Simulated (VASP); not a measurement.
A run of VASP 6.6.1:

INCAR

```
PREC     = Accurate       # precision mode
ENCUT    = 600            # plane-wave cutoff, eV
EDIFF    = 1E-7           # SCF threshold, eV
ISMEAR   = 0              # smearing method
SIGMA    = 0.02           # smearing width, eV
LREAL    = F              # projectors in reciprocal space
LASPH    = T              # aspherical terms in the spheres
NELM     = 100            # most SCF steps
ALGO     = Fast           # electronic algorithm
ISIF     = 3              # what is computed and relaxed
LWAVE    = F              # write WAVECAR
LCHARG   = F              # write CHGCAR
GGA      = CA             # functional
IBRION   = 2              # ionic algorithm
NSW      = 90             # ionic steps
EDIFFG   = -0.005         # ionic threshold
```

Contents of KPOINTS:

```
Automatic mesh
0
Gamma
  12 12 4
```

POSCAR

```
LiO
1.0
    3.1026343300      0.0000000000      0.0000000000
   -1.5513171600      2.6869601500      0.0000000000
    0.0000000000      0.0000000000      7.5699294600
Li O
4 4
Direct
    0.0000000000      0.0000000000      0.0000000000
    0.0000000000      0.0000000000      0.5000000000
    0.3333333300      0.6666666700      0.2500000000
    0.6666666700      0.3333333300      0.7500000000
    0.3333333300      0.6666666700      0.6485688700
    0.6666666700      0.3333333300      0.1485688700
    0.6666666700      0.3333333300      0.3514311300
    0.3333333300      0.6666666700      0.8514311300
```

Potentials or basis: VASP PAW LDA potentials, release 64 (Li_sv, O).

Launch:

```bash
$ cat potpaw_LDA.64/Li_sv/POTCAR potpaw_LDA.64/O/POTCAR > POTCAR
$ mpirun -np 1 vasp_std > vasp.out
```

Hardware: 1 thread of AMD EPYC 9R45 96-Core Processor (Zen 5), on a shared host.

Task: Estimate the wall time of this run.

Result: Run time: 12 min on 1 thread of AMD EPYC 9R45 96-Core Processor (Zen 5), on a shared host, peak memory 0.19 GiB. Counts: scf iterations 148, k points 57, ion steps 11.
